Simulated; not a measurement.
A relaxation computed with an electronic-structure code, from input to last step.

```yaml
crystal:
  lattice:
    - [4.904, 0.0, 0.0]
    - [0.0, 4.904, 0.0]
    - [0.0, 0.0, 4.904]
  atoms:
    - { symbol: Ag, position: [0.25, 0.25, 0.25] }
    - { symbol: Ag, position: [0.25, 0.75, 0.75] }
    - { symbol: Ag, position: [0.75, 0.75, 0.25] }
    - { symbol: Ag, position: [0.75, 0.25, 0.75] }
    - { symbol: O, position: [0.5, 0.0, 0.0] }
    - { symbol: O, position: [0.5, 0.0, 0.5] }
    - { symbol: O, position: [0.0, 0.5, 0.0] }
    - { symbol: O, position: [0.5, 0.5, 0.0] }
    - { symbol: O, position: [0.0, 0.5, 0.5] }
    - { symbol: O, position: [0.0, 0.0, 0.5] }
basis:
  ecutwfc: 420
kpoints:
  mp_grid: { grid: [4, 4, 4] }
hamiltonian:
  xc: pbe
scf:
  occupations: { method: gaussian, width: 0.1 }
  lower_state_search: "off"
output:
  forces: true
  stress: true
  eigenvalues: true
relax:
  adjacent_minimum: "off"
  f_tol: 0.04
  max_steps: 70
  cell: { stress_tol: 0.4 }
```

```bash
dft run input.yaml --threads 1 --pin off --max-ram 2560MiB --backend cpu --events-out ev --progress --plain --runs-dir out
```

The calculation used DFT PBE, scalar-relativistic, plane waves, PAW.

Of 7 frames 7 are shown, positions in Å and forces in eV/Å; the SCF threshold varies from step to step. Steps run on the plane waves of an earlier cell, with a Pulay correction in the pressure. The basis is chosen afresh for the last frame, the zero of the energies, and at times for earlier ones too; energy and pressure step there, also at an unchanged geometry. Here that happened at step 5 (-8 meV/atom, 0.9 GPa); the frames before carry an error of that size.

```xyz
10
Lattice="4.9040 0.0000 0.0000 0.0000 4.9040 0.0000 0.0000 0.0000 4.9040" Properties=species:S:1:pos:R:3:forces:R:3 pbc="T T T" step=1 free_energy_over_end_meV_per_atom=66.39 pressure_GPa=17.88
Ag    1.2260    1.2260    1.2260    0.0000    0.0000    0.0000
Ag    1.2260    3.6780    3.6780    0.0000    0.0000    0.0000
Ag    3.6780    3.6780    1.2260    0.0000    0.0000    0.0000
Ag    3.6780    1.2260    3.6780    0.0000    0.0000    0.0000
O     2.4520    0.0000    0.0000    0.0000    0.0000    0.0000
O     2.4520    0.0000    2.4520    0.0000    0.0000    0.0000
O     0.0000    2.4520    0.0000    0.0000    0.0000    0.0000
O     2.4520    2.4520    0.0000    0.0000    0.0000    0.0000
O     0.0000    2.4520    2.4520    0.0000    0.0000    0.0000
O     0.0000    0.0000    2.4520    0.0000    0.0000    0.0000
10
Lattice="5.0353 0.0000 0.0000 0.0000 5.0353 0.0000 0.0000 0.0000 5.0353" Properties=species:S:1:pos:R:3:forces:R:3 pbc="T T T" step=2 free_energy_over_end_meV_per_atom=9.69 pressure_GPa=3.09
Ag    1.2588    1.2588    1.2588    0.0000    0.0000    0.0000
Ag    1.2588    3.7765    3.7765    0.0000    0.0000    0.0000
Ag    3.7765    3.7765    1.2588    0.0000    0.0000    0.0000
Ag    3.7765    1.2588    3.7765    0.0000    0.0000    0.0000
O     2.5177    0.0000    0.0000    0.0000    0.0000    0.0000
O     2.5177    0.0000    2.5177    0.0000    0.0000    0.0000
O     0.0000    2.5177    0.0000    0.0000    0.0000    0.0000
O     2.5177    2.5177    0.0000    0.0000    0.0000    0.0000
O     0.0000    2.5177    2.5177    0.0000    0.0000    0.0000
O     0.0000    0.0000    2.5177    0.0000    0.0000    0.0000
10
Lattice="5.0645 0.0000 0.0000 0.0000 5.0645 0.0000 0.0000 0.0000 5.0645" Properties=species:S:1:pos:R:3:forces:R:3 pbc="T T T" step=3 free_energy_over_end_meV_per_atom=8.07 pressure_GPa=0.46
Ag    1.2661    1.2661    1.2661    0.0000    0.0000    0.0000
Ag    1.2661    3.7984    3.7984    0.0000    0.0000    0.0000
Ag    3.7984    3.7984    1.2661    0.0000    0.0000    0.0000
Ag    3.7984    1.2661    3.7984    0.0000    0.0000    0.0000
O     2.5323    0.0000    0.0000    0.0000    0.0000    0.0000
O     2.5323    0.0000    2.5323    0.0000    0.0000    0.0000
O     0.0000    2.5323    0.0000    0.0000    0.0000    0.0000
O     2.5323    2.5323    0.0000    0.0000    0.0000    0.0000
O     0.0000    2.5323    2.5323    0.0000    0.0000    0.0000
O     0.0000    0.0000    2.5323    0.0000    0.0000    0.0000
10
Lattice="5.0698 0.0000 0.0000 0.0000 5.0698 0.0000 0.0000 0.0000 5.0698" Properties=species:S:1:pos:R:3:forces:R:3 pbc="T T T" step=4 free_energy_over_end_meV_per_atom=8.16 pressure_GPa=0.01
Ag    1.2674    1.2674    1.2674    0.0000    0.0000    0.0000
Ag    1.2674    3.8023    3.8023    0.0000    0.0000    0.0000
Ag    3.8023    3.8023    1.2674    0.0000    0.0000    0.0000
Ag    3.8023    1.2674    3.8023    0.0000    0.0000    0.0000
O     2.5349    0.0000    0.0000    0.0000    0.0000    0.0000
O     2.5349    0.0000    2.5349    0.0000    0.0000    0.0000
O     0.0000    2.5349    0.0000    0.0000    0.0000    0.0000
O     2.5349    2.5349    0.0000    0.0000    0.0000    0.0000
O     0.0000    2.5349    2.5349    0.0000    0.0000    0.0000
O     0.0000    0.0000    2.5349    0.0000    0.0000    0.0000
10
Lattice="5.0698 0.0000 0.0000 0.0000 5.0698 0.0000 0.0000 0.0000 5.0698" Properties=species:S:1:pos:R:3:forces:R:3 pbc="T T T" step=5 free_energy_over_end_meV_per_atom=0.16 pressure_GPa=0.92
Ag    1.2674    1.2674    1.2674    0.0000    0.0000    0.0000
Ag    1.2674    3.8023    3.8023    0.0000    0.0000    0.0000
Ag    3.8023    3.8023    1.2674    0.0000    0.0000    0.0000
Ag    3.8023    1.2674    3.8023    0.0000    0.0000    0.0000
O     2.5349    0.0000    0.0000    0.0000    0.0000    0.0000
O     2.5349    0.0000    2.5349    0.0000    0.0000    0.0000
O     0.0000    2.5349    0.0000    0.0000    0.0000    0.0000
O     2.5349    2.5349    0.0000    0.0000    0.0000    0.0000
O     0.0000    2.5349    2.5349    0.0000    0.0000    0.0000
O     0.0000    0.0000    2.5349    0.0000    0.0000    0.0000
10
Lattice="5.0805 0.0000 0.0000 0.0000 5.0805 0.0000 0.0000 0.0000 5.0805" Properties=species:S:1:pos:R:3:forces:R:3 pbc="T T T" step=6 free_energy_over_end_meV_per_atom=0.22 pressure_GPa=0.08
Ag    1.2701    1.2701    1.2701    0.0000    0.0000    0.0000
Ag    1.2701    3.8104    3.8104    0.0000    0.0000    0.0000
Ag    3.8104    3.8104    1.2701    0.0000    0.0000    0.0000
Ag    3.8104    1.2701    3.8104    0.0000    0.0000    0.0000
O     2.5402    0.0000    0.0000    0.0000    0.0000    0.0000
O     2.5402    0.0000    2.5402    0.0000    0.0000    0.0000
O     0.0000    2.5402    0.0000    0.0000    0.0000    0.0000
O     2.5402    2.5402    0.0000    0.0000    0.0000    0.0000
O     0.0000    2.5402    2.5402    0.0000    0.0000    0.0000
O     0.0000    0.0000    2.5402    0.0000    0.0000    0.0000
10
Lattice="5.0805 0.0000 0.0000 0.0000 5.0805 0.0000 0.0000 0.0000 5.0805" Properties=species:S:1:pos:R:3:forces:R:3 pbc="T T T" step=7 free_energy_over_end_meV_per_atom=0.00 pressure_GPa=0.10
Ag    1.2701    1.2701    1.2701    0.0000    0.0000    0.0000
Ag    1.2701    3.8104    3.8104    0.0000    0.0000    0.0000
Ag    3.8104    3.8104    1.2701    0.0000    0.0000    0.0000
Ag    3.8104    1.2701    3.8104    0.0000    0.0000    0.0000
O     2.5402    0.0000    0.0000    0.0000    0.0000    0.0000
O     2.5402    0.0000    2.5402    0.0000    0.0000    0.0000
O     0.0000    2.5402    0.0000    0.0000    0.0000    0.0000
O     2.5402    2.5402    0.0000    0.0000    0.0000    0.0000
O     0.0000    2.5402    2.5402    0.0000    0.0000    0.0000
O     0.0000    0.0000    2.5402    0.0000    0.0000    0.0000
```

The run took 53 s on 1 thread of Intel(R) Xeon(R) Platinum 8259CL CPU @ 2.50GHz (Skylake/Cascade Lake), on a shared host, peak memory 0.48 GiB.

The k mesh is coarse. Spin polarisation was left out, and a magnetic state may lie lower.